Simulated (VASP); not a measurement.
Set up this calculation in VASP 6.6.1, as the native input.

| Quantity | Value |
| --- | --- |
| Task | single point |
| Functional | PBE |
| Potentials or basis | VASP PAW PBE potentials, release 64 (Se, Ge_d) |
| Cutoff | 520 eV |
| k mesh | 8 × 8 × 8 |
| Occupations | fermi-dirac, width 0.05 eV |
| Spin | no spin polarisation |
| Dipole correction | no |
| Further INCAR settings | ALGO = Normal; EDIFF = 1e-07; NBANDS = 17 |

The structure of GeSe lies in POSCAR:

```
GeSe
1.0
    0.0000000000      2.8454112310      2.8454112310
    2.8454112310      0.0000000000      2.8454112310
    2.8454112310      2.8454112310      0.0000000000
Se Ge
1 1
Direct
    0.5000000000      0.5000000000      0.5000000000
    0.0000000000      0.0000000000      0.0000000000
```

Measurements of this composition are mostly on another form, of space group No. 62.

The cell isn't the ideal one: volume scaled by 1.04.

The input as run:

INCAR

```
PREC = Accurate
ENCUT = 520
EDIFF = 1E-7
ISMEAR = -1
SIGMA = 0.05
LREAL = False
LASPH = True
NELM = 100
ALGO = Normal
ISIF = 2
LWAVE = False
LCHARG = False
GGA = PE
NBANDS = 17
```

KPOINTS

```
regular mesh
0
Gamma
  8 8 8
```

Potentials or basis: VASP PAW PBE potentials, release 64 (Se, Ge_d).

The run is started by

```bash
$ cat potpaw_PBE.64/Se/POTCAR potpaw_PBE.64/Ge_d/POTCAR > POTCAR
$ mpirun -np 1 vasp_std > vasp.out
```

It gave:

| Item | Value |
| --- | --- |
| Pressure | -0.8 GPa |
| Band gap on the k mesh | 0.01 eV, direct |

Run time: 16 s on 1 thread of Intel(R) Xeon(R) Platinum 8488C (Sapphire Rapids) (shared host), peak memory 0.18 GiB.
